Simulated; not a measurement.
Method: DFT PBE, scalar-relativistic, plane waves, PAW. Settings: cutoff 420 eV, Γ-centred meshes spaced at most about 0.3 Å⁻¹, and about 0.25 Å⁻¹ or finer for metals (2π included), Gaussian smearing. No spin polarisation.

All energies are static (0 K, no zero-point motion).

Question: Order these relaxed structures of Ba₂ZnP₂ by energy, lowest first, with the energy over the lowest of them.
A.

```
Ba Zn P
1.0
     4.37322    0.00000    0.00000
    -2.18661    3.78732    0.00000
     0.00000    0.00000    9.52910
Ba Zn P
2 1 2
Direct
  0.00000 0.00000 0.00497
  0.66667 0.33333 0.62931
  0.33333 0.66667 0.28617
  0.66667 0.33333 0.27066
  0.33333 0.66667 0.80890
```

B.

```
Ba Zn P
1.0
    -2.34446    2.34446    7.76749
     2.34446   -2.34446    7.76749
     2.34446    2.34446   -7.76749
Ba Zn P
2 1 2
Direct
  0.34637 0.34637 0.00000
  0.65363 0.65363 0.00000
  0.00000 0.00000 0.00000
  0.14254 0.14254 0.00000
  0.85746 0.85746 0.00000
```

Answer: B (0 meV/atom), A (108 meV/atom). Forms: B I4/mmm; A P3m1. Counting P atoms around Ba and Zn (those within 1.25 times the shortest such distance or 1.15 times the sum of covalent radii; a plus sign parts nearer from farther groups; a slash parts the counts of unlike sites): B has Ba 5, Zn 2; A has Ba 3+1/3+3, Zn 3. Both come from invented guesses. The lowest form computed isn't among them: it has space group Ibam (No. 72), 28.8 Å³/atom, is reached from a cell as deposited in COD and lies 48 meV/atom below the best shown.

Cells relaxed within their symmetry can be saddle points. Some structure types and database cells were kept out of the candidates from the start, so a known form may be missing.
